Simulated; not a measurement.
Predict the output of the script below (unnamed code's Python interface).

`zngep2_dfpt.py`:
```python
"""DFPT phonons of ZnGeP2."""

from pathlib import Path

import dft as az
import numpy as np
from pymatgen.core import Lattice, Structure
from pymatgen.io.ase import AseAtomsAdaptor

config = {
    "functional": "lda",
    "filling": "fermi_dirac",
    "width_ev": 0.1,
    "kmesh": (6, 6, 4),
}

pmg_structure = Structure(
    Lattice([(3.846949, 0.0, 0.0), (0.0, 3.846949, 0.0), (0.0, 0.0, 5.515971)]),
    ["Zn", "Ge", "P", "P"],
    [
        (0.0, 0.0, 0.0),
        (0.5, 0.5, 0.5),
        (0.0, 0.5, 0.24621),
        (0.5, 0.0, 0.75379),
    ],
)
zngep2 = az.Crystal.from_ase(AseAtomsAdaptor.get_atoms(pmg_structure))

model = (
    zngep2.calculation()
    .functional(config["functional"])
    .occupations(config["filling"], width=config["width_ev"])
    .kpoints(*config["kmesh"])
    .phonons("dfpt", points=[(0, 0, 0), (0, 0, 0.5)])
)
done = model.run(threads=1, backend="cpu", runs_dir="runs")
ph = done.phonons

for q in ph.qpoints:
    print("q =", np.round(q.q_frac, 3), "1/cm:", " ".join(f"{w:.1f}" for w in q.omega_inv_cm))
```

```console
$ python zngep2_dfpt.py
DeckWarning: basis.ecutwfc = 420 eV, auto-derived from the records' recommended cutoffs: set by Zn (normal level)
RunWarning: eigensolver did not converge (k=3): 1 band(s) unlocked after 20 sweeps at ethr=1.00e-12 eV (lowest unlocked band 21, counted from 0; max residual 2.80e-6 eV among the unlocked bands, 2.80e-6 eV over every band); it also stands for any lines of this kind, at other spin channels or k-points, that are folded [...]
q = [0. 0. 0.] 1/cm: -0.0 -0.0 0.0 98.9 98.9 206.5 315.5 315.5 326.4 326.4 336.2 348.6
q = [0.  0.  0.5] 1/cm: 80.9 80.9 89.0 89.0 141.8 149.6 313.4 313.4 328.3 328.3 332.2 376.3
```
(Warnings from the package without file and line, shortened.)

Notes:
- The cell isn't relaxed first, so the values belong to this volume.
- For a metal this k-point mesh is coarse: on a finer one energies can move by several to tens of meV an atom and pressures by half a GPa or more, differences at one mesh by less.
- No non-analytic term is added, so at the zone centre the longitudinal optical modes of a polar crystal aren't split off.
- This cell is a computed structure, which may not be the phase found in nature.
- The structure is taken as given; imaginary modes can come from an unrelaxed or unstable start.
- Run time: 100 s on 1 thread of Intel(R) Xeon(R) Processor @ 2.30GHz (shared host), peak memory 0.82 GiB.
